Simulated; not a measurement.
WO₃, one structure, two calculations

Cell: a COD entry, ions relaxed with PBE at fixed cell.

Space group P4/nmm:1 (No. 129); a = 5.5580, c = 3.7450 Å.

```csv
site,Wyckoff,site symmetry,x,y,z
W,2c,4mm,0.5000,0.0000,0.9935
O3,2c,4mm,0.5000,0.0000,0.4989
O5,4d,..2/m,0.2500,0.7500,0.0000
```

One atom of each set is listed.

First run. Method: Kohn–Sham DFT, PBE, plane waves and PAW, scalar-relativistic, 420 eV cutoff, Γ-centred 6×6×8 k-points, Fermi–Dirac smearing 0.02 eV.

| site | V_zz (10²¹ V/m²) | η |
| --- | --- | --- |
| W | -27.8 | 0.00 |
| O3 | 1.88 | 0.00 |
| O5 | 4.71 | 0.24 |

Second run. The same atoms and settings, except that the functional is LDA.

Q: Given the first result, estimate the second.

A: 

| site | V_zz | η | change of V_zz |
| --- | --- | --- | --- |
| W | -28.2 | 0.00 | -0.49 |
| O3 | 1.47 | 0.00 | -0.41 |
| O5 | 4.32 | 0.25 | -0.39 |

The largest change of V_zz is on W, from -27.8 to -28.2. In per cent, |V_zz| changes by +2 on W, -22 to -8 on O (all sites that start above 0.5).

Without spin–orbit coupling the gradients at and beside W can be off by some per cent, at some sites by more. The database positions were far from equilibrium, so the relaxed structure may not be the compound's real one.
For the first run: At this cell the PBE pressure is -6 GPa (principal stresses up to 15 GPa in size), so it isn't the equilibrium cell of PBE. The entry's cell may itself be off. With a gap of 0.5 eV on this mesh, the gradients can still move by some per cent as the k-mesh gets denser.
For the second run: At this cell the LDA pressure is -15 GPa (principal stresses up to 23 GPa in size), so it isn't the equilibrium cell of LDA. With a gap of 0.4 eV on this mesh, the gradients can still move by some per cent as the k-mesh gets denser.

Run times: of two timed runs behind this (inputs of 8 atoms), the shorter took 9 s of wall time and the longer 27 s, on one thread of Intel Xeon 6975P-C (Granite Rapids). Launch command: `dft run input.yaml --threads 1 --pin off --max-ram 3072MiB --backend cpu --events-out ev --progress --plain --runs-dir out`. The hosts were shared, and the program was a development build.
